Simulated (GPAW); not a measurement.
Crystal: SnSe.

```
CELL_PARAMETERS angstrom
0.00000 3.01000 3.01000
3.01000 0.00000 3.01000
3.01000 3.01000 0.00000
ATOMIC_POSITIONS crystal
Sn 0.00000 0.00000 0.00000
Se 0.50000 0.50000 0.50000
```

Measurements of this composition are mostly on another form, of space group No. 62.

```yaml
Program: GPAW 26.7.0
Task: single point
Functional: PBE
Potentials_or_basis: GPAW PAW data sets (gpaw-data 1.2.1)
Cutoff: 600 eV
Basis: pw
k_mesh: 8 × 8 × 8
Occupations: fermi-dirac, width 0.05 eV
Spin: no spin polarisation
```

On this cell: pressure 0.8 GPa; largest force zero by symmetry; band gap on the k mesh 0.60 eV, direct.

The same run follows on a disturbed copy (atoms moved at random, drawn with an rms of 0.05 Å):

```xyz
2
Lattice="0.0000 3.0100 3.0100 3.0100 0.0000 3.0100 3.0100 3.0100 0.0000" Properties=species:S:1:pos:R:3 pbc="T T T"
Sn    0.0262   -0.0361   -0.0484
Se    3.0363    3.0100    3.0145
```

Task: What changes?

Result: The energy moves by +0.1 meV/atom; pressure 0.8 GPa; largest force 0.006 eV/Å; band gap on the k mesh 0.59 eV, direct.

Forces in eV/Å, atoms in the order of the input:
```
Sn   0.000  0.003  0.005
Se   0.000 -0.003 -0.005
```

Caveats: spin-orbit coupling is left out, which moves the levels of the heavy elements.

A k mesh can miss the band edges.

Cost: of two timed runs behind this (PBE single point; inputs of 2 atoms), the shorter needed 8.9 s of wall time and the longer 2.1 min, on one thread of AMD EPYC 9R14 (Zen 4) or Arm Neoverse V1. The hosts were shared with other jobs.
